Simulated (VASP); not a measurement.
Something may be wrong with this VASP 6.6.1 calculation of KDyO2.

The input INCAR:

```
ALGO = Fast ; EDIFF = 1E-6
ENCUT = 45 ; GGA = AM
GGA_COMPAT = F ; ISIF = 2
ISMEAR = -1 ; LASPH = T
LCHARG = F ; LMAXMIX = 6
LORBIT = 11 ; LORBMOM = T
LREAL = F ; LSORBIT = T
LWAVE = F ; MAGMOM = -3.843 3.374 -2.606 0 0 0 0 0 0 0 0 0
NBANDS = 44 ; NELM = 93
PREC = Accurate ; SIGMA = 0.02
```

KPOINTS

```
k-points
0
Gamma
  7 7 7
```

The input POSCAR:

```
KDyO2
1.0
    1.7257776619      0.9963781977      6.2027609608
   -1.7257776619      0.9963781977      6.2027609608
    0.0000000000     -1.9927563953      6.2027609608
Dy K O
1 1 2
Direct
    0.5000000000      0.5000000000      0.5000000000
    0.0000000000      0.0000000000      0.0000000000
    0.7713302700      0.7713302700      0.7713302700
    0.2286697300      0.2286697300      0.2286697300
```

Potentials or basis: VASP PAW PBE potentials, release 64 (Dy_3, K_sv, O), 4f in core.

Command:

```console
$ cat potpaw_PBE.64/Dy_3/POTCAR potpaw_PBE.64/K_sv/POTCAR potpaw_PBE.64/O/POTCAR > POTCAR
$ mpirun -np 1 vasp_ncl > vasp.out
```

OUTCAR:

```text
EDIFF = 1E-6
   ENCUT = 45
   GGA = AM
   ISIF = 2
   ISMEAR = -1
   LASPH = T
   LORBIT = 11
   LREAL = F
   LSORBIT = T
   NELM = 93
   PREC = Accurate

 ion  position               nearest neighbor table
   1  0.500  0.500  0.500-   4 2.30   4 2.30   3 2.30   3 2.30   4 2.30   3 2.30   2 3.69   2 3.69
                             2 3.69   2 3.69   2 3.69   2 3.69
   2  0.000  0.000  0.000-   3 2.79   4 2.79   3 2.79   3 2.79   4 2.79   4 2.79   1 3.69   1 3.69
                             1 3.69   1 3.69   1 3.69   1 3.69
   3  0.771  0.771  0.771-   1 2.30   1 2.30   1 2.30   2 2.79   2 2.79   2 2.79
   4  0.229  0.229  0.229-   1 2.30   1 2.30   1 2.30   2 2.79   2 2.79   2 2.79

  LATTYP: Found a trigonal (rhomboedric) cell.
 ALAT       =     6.5150074127
 COS(alpha) =     0.8596637544
[... 351 lines left out ...]
     0.0000000     0.0000000     0.0000000     0.0000000     0.0000000     0.0000000     0.0000000

 total charge

# of ion       s       p       d       tot
------------------------------------------
    1        5.357   2.550   2.629  10.536
    2        0.192   4.636   0.752   5.580
    3        0.754   0.693   0.000   1.447
    4        0.754   0.693   0.000   1.447
--------------------------------------------------
tot          7.057   8.573   3.381  19.011

 magnetization (x)

# of ion       s       p       d       tot
------------------------------------------
    1       -1.913  -0.829   0.002  -2.741
    2        0.017  -0.112  -0.095  -0.189
    3       -0.378  -0.042   0.000  -0.420
    4       -0.378  -0.042   0.000  -0.420
--------------------------------------------------
tot         -2.652  -1.024  -0.093  -3.770

 magnetization (y)

# of ion       s       p       d       tot
------------------------------------------
    1        1.377   0.632   0.032   2.040
    2       -0.009   0.099   0.032   0.122
    3        0.223   0.007   0.000   0.229
    4        0.223   0.007   0.000   0.229
--------------------------------------------------
tot          1.813   0.744   0.064   2.621

 magnetization (z)

# of ion       s       p       d       tot
------------------------------------------
    1       -1.236  -0.769  -0.186  -2.190
    2        0.013  -0.155  -0.037  -0.180
    3       -0.189  -0.024   0.000  -0.213
    4       -0.189  -0.024   0.000  -0.213
--------------------------------------------------
tot         -1.601  -0.973  -0.223  -2.797
```

On the terminal:

```text
POSCAR found type information on POSCAR DyK O
[... 35 lines left out ...]

 soft stop encountered!  aborting job ...
 deleting file STOPCAR
```

Problem. What happened, and what is wrong with the input?

Solution. The calculation hadn't finished when its time ran out. The input holds a flaw that was put in on purpose: cutoff typed in rydberg (ENCUT = 45).

The AM05 single point with spin-orbit coupling behind this (4 atoms in its input) was stopped at its time limit after 5.1 min of wall time on one MPI rank of Intel Xeon 6975P-C (Granite Rapids). The host was shared, so the time is rough.
